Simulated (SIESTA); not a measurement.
The system is AlAs.

```
As Al
1.0
     5.66080    0.00000    0.00000
     0.00000    5.66080    0.00000
     0.00000    0.00000    5.66080
As Al
4 4
Direct
  0.25000 0.25000 0.25000
  0.75000 0.75000 0.25000
  0.75000 0.25000 0.75000
  0.25000 0.75000 0.75000
  0.00000 0.00000 0.00000
  0.00000 0.50000 0.50000
  0.50000 0.00000 0.50000
  0.50000 0.50000 0.00000
```

Base run:

* Program: SIESTA 5.4.2
* Functional: PBE
* Potentials or basis: PseudoDojo 0.4 standard (PBE files)
* Basis: DZP (energy shift 0.003 Ry; two zetas on semicore shells)
* Grid cutoff: 500 Ry
* Energy shift: 0.003 Ry
* k mesh: 5 × 5 × 5
* Occupations: fermi-dirac, width 0.05 eV
* Spin: no spin polarisation

Its results: band gap on the k mesh 1.57 eV; pressure 3.4 GPa.

After a change of settings the same cell gave: band gap on the k mesh 1.44 eV; pressure 3.6 GPa. Which change was it?
A. potentials or basis from PseudoDojo 0.4 standard (PBE files) to SPMS 1.0 (PBE files) or PseudoDojo by element
B. potentials or basis from PseudoDojo 0.4 standard (PBE files) to PseudoDojo 0.4 stringent (PBE files); valence electrons from 72 to 104
C. potentials or basis from PseudoDojo 0.4 standard (PBE files) to SG15 1.2 with PseudoDojo 0.4 standard (PBE files); valence electrons from 72 to 32

C.

Caveats: an odd mesh through Γ misses points on the zone boundary, where band edges often lie; the basis of atomic orbitals isn't converged, which shifts pressures, moduli and gaps.

Time and hardware: 6 timed runs behind this (PBE single point; inputs of 8 atoms) needed 1.9 to 2.8 min of wall time each (median 2.2 min), on one thread of Arm Neoverse V2. The hosts were shared with other jobs.
